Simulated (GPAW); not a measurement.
Crystal: Ti3Al.

```
Ti Al
1.0
     2.92754    0.00000    0.00000
    -1.46377    2.53533    0.00000
     0.00000    0.00000    9.22636
Ti Al
3 1
Direct
  0.33333 0.66667 0.24941
  0.33333 0.66667 0.75059
  0.66667 0.33333 0.00000
  0.66667 0.33333 0.50000
```

The cell comes from a database or a generator and needn't be the stable form of this composition.

```yaml
Program: GPAW 26.7.0
Task: relaxation of cell and atoms
Functional: PBEsol
Potentials_or_basis: PAW data sets generated in the run's folder for this functional
Cutoff: 600 eV
Basis: pw
k_mesh: 8 × 8 × 2
Occupations: fermi-dirac, width 0.05 eV
Spin: no spin polarisation
```

At the start: pressure -3.7 GPa; volume 17.12 Å³/atom.

Question: Where does the relaxation end?

Answer: Over 3 steps the energy falls by 4.7 meV/atom and the volume is 16.54 Å³/atom (-3.4 %); space group P-6m2 (No. 187, to 0.05 Å).

Step by step:
| step | energy change (eV) | largest force (eV/Å) | pressure (GPa) | volume (Å³) |
| --- | --- | --- | --- | --- |
| 1 | 0.0000 | 0.0640 | -3.73 | 68.48 |
| 2 | -0.0054 | 0.0562 | -3.28 | 68.19 |
| 3 | -0.0189 | 0.0046 | 0.10 | 66.16 |

Final structure:
```
CELL_PARAMETERS angstrom
2.89622 0.00000 0.00000
-1.44811 2.50820 0.00000
0.00000 0.00000 9.10820
ATOMIC_POSITIONS crystal
Ti 0.33333 0.66667 0.24861
Ti 0.33333 0.66667 0.75139
Ti 0.66667 0.33333 0.00000
Al 0.66667 0.33333 0.50000
```

Caveat: the real-space grid changes only in steps as the cell moves.

Time and hardware: the PBEsol cell relaxation behind this (4 atoms in its input) took 55 s on one thread of AMD EPYC 9R45 (Zen 5). The host was shared with other jobs, which can slow a run.
